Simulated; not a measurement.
# HfOs (P4/mmm): single point with PBE

Aim: the single point of HfOs with PBE.

Everything below comes from runs of the program. Logs are shortened: lines on timing, memory, paths and dates and some standing lists are left out, and cuts for length are marked.

**1. The cell of the first run**

Symmetry: P4/mmm, No. 123, tetragonal system. The conventional cell has a = 3.239 Å, b = 3.239 Å, c = 3.369 Å, α = 90.00°, β = 90.00°, γ = 90.00°. Around Os (site symmetry 4/mmm) lie 8 Hf at 2.84 Å and 4 Os at 3.24 Å. Hf (site symmetry 4/mmm) is surrounded by 8 Os at 2.84 Å and 4 Hf at 3.24 Å.

**2. Single point, PBE (strain = 0.04)**

The input, input.yaml:

```yaml
crystal:
  lattice:
    - [3.239, 0.0, 0.0]
    - [0.0, 3.239, 0.0]
    - [0.0, 0.0, 3.36856]
  atoms:
    - { symbol: Os, position: [0.5, 0.5, 0.5] }
    - { symbol: Hf, position: [0.0, 0.0, 0.0] }
kpoints:
  mp_grid: { grid: [8, 8, 8] }
scf:
  occupations: { method: fermi_dirac, width: 0.05 }
hamiltonian:
  xc: pbe
  pseudopotentials: { kind: all_electron, lapw: { basis_error: 0.001 } }
output:
  forces: true
  stress: true
  eigenvalues: true
```

Potentials or basis: all-electron LAPW, scalar-relativistic.

Command:

```sh
> dft run input.yaml --threads 1 --pin off --max-ram 3072MiB --backend cpu --events-out ev --progress --plain --runs-dir out
```

The program printed:

```text
Warning: RAYON_NUM_THREADS=1 ignored (pool sized by the plan → 1); use --threads N
LAPW: plane waves up to 8.311 Å⁻¹, error target 1.0e-3 eV per atom; small_component_spin mean_spin; Hf in spheres of 1.444 Å, 42 of its electrons in bands, Dirac shells []; Os in spheres of 1.399 Å, 40 of its electrons in bands, Dirac shells [] (how accurate: hamiltonian.pseudopotentials.lapw.basis_error, Limitations)
Engine: dft, aarch64-unknown-linux-gnu
Pseudopotentials: kind: all_electron
Pseudopotential: Os, LAPW, valence charge 40, lapw/all_electron/scalar/gaussian/Os, Koelling and Harmon's equation, gaussian nucleus
Pseudopotential: Hf, LAPW, valence charge 42, lapw/all_electron/scalar/gaussian/Hf, Koelling and Harmon's equation, gaussian nucleus
Functional definition: PBE
  parameter kappa = 0.804
  parameter beta = 0.06672455060314922
  exchange = pbe_x(kappa = kappa, mu = beta*pi^2/3)
  correlation = pbe_c(beta = beta)
Crystal: 2 atoms, lattice volume = 35.340 Å³
Basis set: ecut = 263.16105963146236 eV, 357 PW (Γ), exchange–correlation at level 2
Bands: 50, of which v1, the nominal top of the filled ones, is band 41 counted from 1 (40 counted from 0)
Symmetry: 16 space group operations
Space group: P4/mmm (ITA 123), of the structure as read, at distance tolerance 3.3e-5 Å
k-points: 75 of 512
Non-local potential: Os, projectors of the file, none
Non-local potential: Hf, projectors of the file, none
Initial density: superposition of atomic densities (chi_scale 0.1, normalization cell, long waves kept (reshape's long-wave potential 0.00 eV rms))
Initial wavefunctions: plane waves of lowest kinetic energy (no species holds an atomic orbital)
Functional: x = pbe(κ = 0.804, μ = 0.2195149727645171), c = pbe(β = 0.06672455060314922)
iter 1 solved again at ethr=6.98e-4 eV; its pass at ethr=1.00e-1 eV (dr2=5.73e-1 eV) is discarded
SCF iter   1: F=—  HF=-879677.738143 eV  |F-HF|=—  |Δ(HF+E_count)|=         —  Δρ=3.33e-2  dr2=5.73e-1  ethr=6.98e-4  ⟨swp⟩=2.6  Hψ=22552  notcnv=0
preconditioner: auto → Kerker (q_TF=auto, 3.139 Å⁻¹)  [metal: Δε(μ)=0.023 eV  Ē_g=17.827 eV  σ=0.050 eV  W_gap=0.12  n_scr=18 (ndim 8)  ℏωp=35.3 eV  f_vac=0.000  D(μ)=0.88/eV (n_scr^D=6)]
SCF iter   2: F=—  HF=-879677.475744 eV  |F-HF|=—  |Δ(HF+E_count)|=   2.62e-1  Δρ=1.76e-2  dr2=1.31e-1  ethr=6.98e-4  ⟨swp⟩=2.0  Hψ=11609  notcnv=0
SCF iter   3: F=—  HF=-879677.462932 eV  |F-HF|=—  |Δ(HF+E_count)|=   1.28e-2  Δρ=1.55e-2  dr2=1.68e-1  ethr=1.59e-4  ⟨swp⟩=2.0  Hψ=10841  notcnv=0
SCF iter   4: F=—  HF=-879677.424038 eV  |F-HF|=—  |Δ(HF+E_count)|=   3.89e-2  Δρ=6.34e-3  dr2=1.55e-2  ethr=1.59e-4  ⟨swp⟩=2.0  Hψ=10267  notcnv=0
SCF iter   5: F=—  HF=-879677.429499 eV  |F-HF|=—  |Δ(HF+E_count)|=         —  Δρ=5.90e-3  dr2=2.75e-2  ethr=1.89e-5  ⟨swp⟩=2.0  Hψ=10995  notcnv=0
the basis was enlarged: its passes take 516.4 KiB over the memory plan, 1 of 1 planned eigensolver slots
SCF iter   6: F=—  HF=-879677.423788 eV  |F-HF|=—  |Δ(HF+E_count)|=   5.71e-3  Δρ=1.98e-3  dr2=2.58e-3  ethr=1.89e-5  ⟨swp⟩=2.0  Hψ=10683  notcnv=0
SCF iter   7: F=—  HF=-879677.423544 eV  |F-HF|=—  |Δ(HF+E_count)|=   2.44e-4  Δρ=8.90e-4  dr2=2.89e-4  ethr=3.15e-6  ⟨swp⟩=2.0  Hψ=10993  notcnv=0
SCF iter   8: F=—  HF=-879677.423525 eV  |F-HF|=—  |Δ(HF+E_count)|=   1.88e-5  Δρ=4.44e-4  dr2=6.58e-5  ethr=3.53e-7  ⟨swp⟩=2.0  Hψ=10995  notcnv=0
iter 9 solved again at ethr=1.57e-9 eV; its pass at ethr=8.02e-8 eV (dr2=1.29e-6 eV) is discarded
SCF iter   9: F=—  HF=-879677.423530 eV  |F-HF|=—  |Δ(HF+E_count)|=   4.76e-6  Δρ=7.05e-5  dr2=1.29e-6  ethr=1.57e-9  ⟨swp⟩=2.0  Hψ=18593  notcnv=0
SCF iter  10: F=—  HF=-879677.423531 eV  |F-HF|=—  |Δ(HF+E_count)|=   3.33e-7  Δρ=2.30e-5  dr2=1.32e-7  ethr=1.57e-9  ⟨swp⟩=2.0  Hψ=10998  notcnv=0
SCF iter  11: F=-879677.423531 eV  HF=-879677.423531 eV  |F-HF|=1.49e-8  |Δ(HF+E_count)|=   2.78e-8  Δρ=6.24e-6  dr2=1.03e-8  ethr=1.61e-10  ⟨swp⟩=2.0  Hψ=10994  notcnv=0
SCF 1 converged in 11 iterations: F = -879677.423531 eV  dr2 = 1.03e-8
SCF converged after 11 iterations
Free energy (F): -879677.423531 eV
Harris-Foulkes:  -879677.423531 eV  (|F-HF|=1.49e-8)
Internal energy: -879677.418910 eV  (E = F + TS)
E sigma→0 (E₀):  -879677.421220 eV
Entropy (-TS):   -0.004621 eV (-2.310 meV/atom)
Fermi energy:    25.715033 eV
--- Per-component energies (eV) ---
  E_band       = -6427.455589
  E_kinetic    = 985789.487457
  E_xc         = -17674.588833
  E_electrostatic = -1847792.317533  (all electrons and nuclei)
  E_smearing   = -0.004621  (= −TS)
  E_closure    = 0.000000  (closes the sum)
  E_atoms      = -879657.832332  (free atoms, spherical and without spin; not in F)
  Σ components = -879677.423531   (vs F -879677.423531, Δ=0.00e0)
  Basis errors (estimates in eV, not in F): energy 2.7e-4 per atom: plane waves 2.2e-4 (1.2e-4 summed), levels above the bands 3.2e-100, relativity 7.3e-8, radial functions 4.4e-5, core shells 3.1e-7; eigenvalues (radial functions only) 3.6e-6; not estimated: angular momenta, meshes, grids; target (lapw.basis_error) 1.0e-3; muffin-tin radii Hf 1.444 Å, Os 1.399 Å
--- Forces (eV/Å), atoms counted from 1 ---
  atom   1  Os    -0.00000000     0.00000000     0.00000000
  atom   2  Hf    -0.00000000     0.00000000     0.00000000
  max |Σ_I F_I| component: 5.52e-30 eV/Å
--- Stress (GPa, compression-positive) ---
       -0.904893       0.000000       0.000000
        0.000000      -0.904893       0.000000
        0.000000       0.000000     -10.182142
  P = ⅓ Tr σ = -3.9973 GPa (-39.973 kbar)
--- Band table (eV; the first three rows and the last of 75) ---
  k-point 0: bands = ["-347.7830", "-347.7830", "-347.7800", "-241.4277", "-241.4102", "-241.3413", "-241.3413", "-241.3259", "-175.6582", "-175.6560", "-175.6463", "-175.6426", "-175.6426", "-60.2980", "-36.2397", "-20.9657", "-20.9526", "-20.9526", "-20.9102", "-20.9064", "-20.9064", "-20.8507", "-19.7466", "-19.6820", "-19.6820", "-4.8118", "-4.7763", "-4.7763", "13.8250", "13.8263", "13.8263", "13.8345", "13.8389", "13.8389", "13.8498", "16.8393", "20.5505", "20.6521", "24.0148", "24.0148", "24.3781", "27.7795", "28.3312", "31.4100", "31.4613", "31.4613", "32.7036", "33.7245", "33.7245", "39.7052"]
  k-point 1: bands = ["-347.7830", "-347.7830", "-347.7800", "-241.4277", "-241.4102", "-241.3413", "-241.3413", "-241.3259", "-175.6582", "-175.6560", "-175.6463", "-175.6426", "-175.6426", "-60.2978", "-36.2386", "-20.9659", "-20.9526", "-20.9526", "-20.9102", "-20.9063", "-20.9063", "-20.8507", "-19.7537", "-19.6810", "-19.6810", "-4.8543", "-4.7759", "-4.7759", "13.8218", "13.8262", "13.8262", "13.8297", "13.8406", "13.8406", "13.8478", "17.1622", "20.7643", "20.8054", "24.0029", "24.0029", "24.4722", "27.3647", "28.3538", "30.2259", "30.2259", "31.1803", "31.7443", "35.3131", "35.3131", "40.1314"]
  k-point 2: bands = ["-347.7830", "-347.7830", "-347.7800", "-241.4277", "-241.4102", "-241.3413", "-241.3413", "-241.3259", "-175.6582", "-175.6560", "-175.6463", "-175.6426", "-175.6426", "-60.2973", "-36.2358", "-20.9663", "-20.9525", "-20.9525", "-20.9102", "-20.9063", "-20.9063", "-20.8508", "-19.7707", "-19.6785", "-19.6785", "-4.9556", "-4.7750", "-4.7750", "13.8141", "13.8187", "13.8249", "13.8249", "13.8431", "13.8459", "13.8459", "18.0741", "21.2425", "21.2545", "23.9960", "23.9960", "24.7210", "26.3660", "27.9275", "28.6902", "28.6902", "30.5859", "30.6221", "37.8997", "37.8997", "41.0928"]
  k-point 74: bands = ["-347.7830", "-347.7830", "-347.7800", "-241.4277", "-241.4102", "-241.3413", "-241.3413", "-241.3259", "-175.6582", "-175.6560", "-175.6463", "-175.6426", "-175.6426", "-60.2916", "-36.1997", "-20.9666", "-20.9539", "-20.9539", "-20.9094", "-20.9059", "-20.9059", "-20.8509", "-19.7828", "-19.7529", "-19.7529", "-5.0967", "-5.0967", "-5.0089", "13.8177", "13.8177", "13.8213", "13.8285", "13.8502", "13.8502", "13.8546", "22.4324", "22.5650", "22.5650", "23.5211", "23.7816", "23.7816", "26.0390", "26.3764", "29.7181", "31.4526", "31.9166", "33.8639", "35.8826", "35.8826", "36.2199"]
```

Wall time 44 s (1 thread of Arm Neoverse V1, shared host); peak memory 0.5 GiB.

What came out:

```
Free energy            : -879677.4235 eV
Pressure               : -4.0 GPa
Band gap on the k mesh : none (metal or under the smearing width)
```

Stress tensor (GPa, compression positive):
```
 -0.90   0.00   0.00
  0.00  -0.90   0.00
  0.00   0.00 -10.18
```
